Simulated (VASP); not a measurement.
Here is a VASP 6.6.1 calculation.

The input INCAR:

```
SYSTEM = ScF3
AGGAC = 1.0 ; AGGAX = 1.0
ALDAC = 0.0 ; ALDAX = 1.0
ALGO = Normal ; EDIFF = 1E-6
EDIFFG = -0.005 ; ENCUT = 600
GGA = B5 ; IBRION = 2
ISIF = 3 ; ISMEAR = -1
IVDW = 12 ; LASPH = .TRUE.
LCHARG = .FALSE. ; LREAL = .FALSE.
LWAVE = .FALSE. ; NELM = 80
NSW = 60 ; PREC = Accurate
SIGMA = 0.05 ; VDW_A1 = 0.4298
VDW_A2 = 4.2359 ; VDW_S6 = 1.0
VDW_S8 = 2.6996
```

File KPOINTS:

```
k-points
0
G
  7 7 7
  0 0 0
```

POSCAR

```
ScF3
1.0
    4.0124500000      0.0000000000      0.0000000000
    0.0000000000      4.0124500000      0.0000000000
    0.0000000000      0.0000000000      4.0124500000
Sc F
1 3
Direct
    0.0000000000      0.0000000000      0.0000000000
    0.0000000000      0.0000000000      0.5000000000
    0.0000000000      0.5000000000      0.0000000000
    0.5000000000      0.0000000000      0.0000000000
```

Potentials or basis: VASP PAW PBE potentials, release 64 (Sc_sv, F).

The run is started by

```sh
$ cat potpaw_PBE.64/Sc_sv/POTCAR potpaw_PBE.64/F/POTCAR > POTCAR
$ mpirun -np 1 vasp_std > vasp.out
```

Task: Predict the band gap on the k mesh.

Result: 6.14 eV, indirect (least direct gap 6.62 eV).

Task: Predict the space group after relaxing (to 0.05 Å).

Result: Pm-3m (No. 221).

Task: What does it give for the relaxed volume?

Result: 16.77 Å³/atom.

Final structure:
```cif
data_structure
_symmetry_space_group_name_H-M 'P 1'
_symmetry_Int_Tables_number 1
_cell_length_a 4.0636
_cell_length_b 4.0636
_cell_length_c 4.0636
_cell_angle_alpha 90.000
_cell_angle_beta 90.000
_cell_angle_gamma 90.000
_cell_volume 67.10
loop_
_atom_site_label
_atom_site_type_symbol
_atom_site_fract_x
_atom_site_fract_y
_atom_site_fract_z
_atom_site_occupancy
Sc1 Sc 0.00000 0.00000 0.00000 1
F1 F 0.00000 0.00000 0.50000 1
F2 F 0.00000 0.50000 0.00000 1
F3 F 0.50000 0.00000 0.00000 1
```

Caveat: the PAW data sets were made with another functional, which shifts forces and pressure a little; an odd mesh through Γ misses points on the zone boundary, where band edges often lie. Zero-point motion and thermal expansion aren't in these numbers.

The BLYP+D3(BJ) cell relaxation behind this (4 atoms in its input) took 68 s of wall time on one MPI rank of AMD EPYC 9R45 (Zen 5). The host was shared, so the time is rough.
